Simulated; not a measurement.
K (Im-3m) as a metal

```yaml
crystal:
  lattice:
    - [-2.67163, 2.67163, 2.67163]
    - [2.67163, -2.67163, 2.67163]
    - [2.67163, 2.67163, -2.67163]
  atoms:
    - { symbol: K, position: [0.00000, 0.00000, 0.00000] }
```

Conventional cell: a = 5.343 Å, b = 5.343 Å, c = 5.343 Å, α = 90.00°, β = 90.00°, γ = 90.00°.

Computed, not measured; unless marked otherwise by r²SCAN, all-electron LAPW, scalar-relativistic. k mesh 10×10×10, fine mesh 16×16×16, Fermi-Dirac smearing of 0.100 eV, basis error target 1 meV/atom. The cell was relaxed by PAW under this functional, which moved its volume by +7 % from the database entry's.

Levels and slopes are solved on a 16×16×16 mesh, and each state is taken as quadratic over its cell.

Question: What is the density of states at the Fermi level, and which bare Sommerfeld coefficient follows?

Answer: N(E_F) = 0.747 states/eV/atom (both spins), so γ = (π²/3) k_B² N(E_F) = 1.76 mJ/(mol-atom K²) without electron-phonon or spin-fluctuation enhancement.

Question: What Drude plasma energy and σ/τ do the band velocities give?

Answer: (ħω_p,α)² = (e²/ε₀VN_k) Σ_nkσ (∂E/∂k_α)² δ(E − E_F) gives ħω_p = (4.41, 4.41, 4.41) eV along x, y, z, and σ/τ = ε₀ω_p² = 3.98×10²⁰ Ω⁻¹m⁻¹s⁻¹ along x. Weighted by the density of states, the mean Fermi speed is 0.869×10⁶ m/s; the surface has an area of 6.94 Å⁻² for each spin direction.

Question: Which bands cross the Fermi level, and what do they carry?

Answer: 

```json
{"band": "1", "filled part": "0.50", "N (states/eV/cell)": "0.747", "speed (10⁶ m/s)": "0.869", "5th to 95th percentile": "0.83 to 1.04", "area (Å⁻²)": "6.94", "filling": "partly filled"}
```

Question: Map the plane k₃ = 1/2 of the mesh: how many bands lie under the Fermi level at each point, counted from the least on the plane?

Answer: k₁ runs to the right and k₂ upwards, each from −½ to ½ with 0 in the middle (the axes needn't be at right angles):
```
0000000000000000
0000000000000000
0000000001100000
0000000011111000
0000000001111000
0000000001111100
0000000000111100
0000100000001000
0001111000000000
0001111100000000
0000111100000000
0000111110000000
0000001100000000
0000000000000000
0000000000000000
0000000000000000
```

Question: On PAW files the program sums the optical response inside the mesh cells, interband lines and its own Drude term. Where does ε₁ rise through zero (a sharp plasmon if ε₂ is small there), and how much light is reflected?

Answer: 

* Fine mesh: 16, 16, 16
* Window top: 20 eV
* Line width: 0.1 eV
* Drude damping: 0.2 eV
* ε₁ rises through zero at x: 3.73 eV
* ε₂ there x: 0.1
* Plasma energy (x, y, z): 4.241, 4.241, 4.241 eV
* Reflectivity at 1 eV, x-polarised: 0.9054
* Reflectivity at 2 eV, x-polarised: 0.8782
* Reflectivity at 3 eV, x-polarised: 0.7883

The plasma energy here is the program's own sum at the run's smearing; it differs from the value above by up to 4 %, through mesh and smearing.

Question: What does PAW give for the same cell?

Answer: N(E_F) = 0.747 states/eV/atom and ħω_p,x = 4.41 eV.

Caveats: these sums move with the mesh, by several per cent and more for small sheets; frozen-core PAW files fitted under PBE, their cores solved anew for the functional of the run.

Of two timed runs behind this (r2SCAN band structure), the shorter needed 32 s of wall time and the longer 2.7 min, on one thread of Arm Neoverse V1. Launch command: `dft run input.yaml --threads 1 --pin off --max-ram 3072MiB --backend cpu --events-out ev --progress --plain --runs-dir out`. The hosts were shared, so the times are rough. The program was a development build.
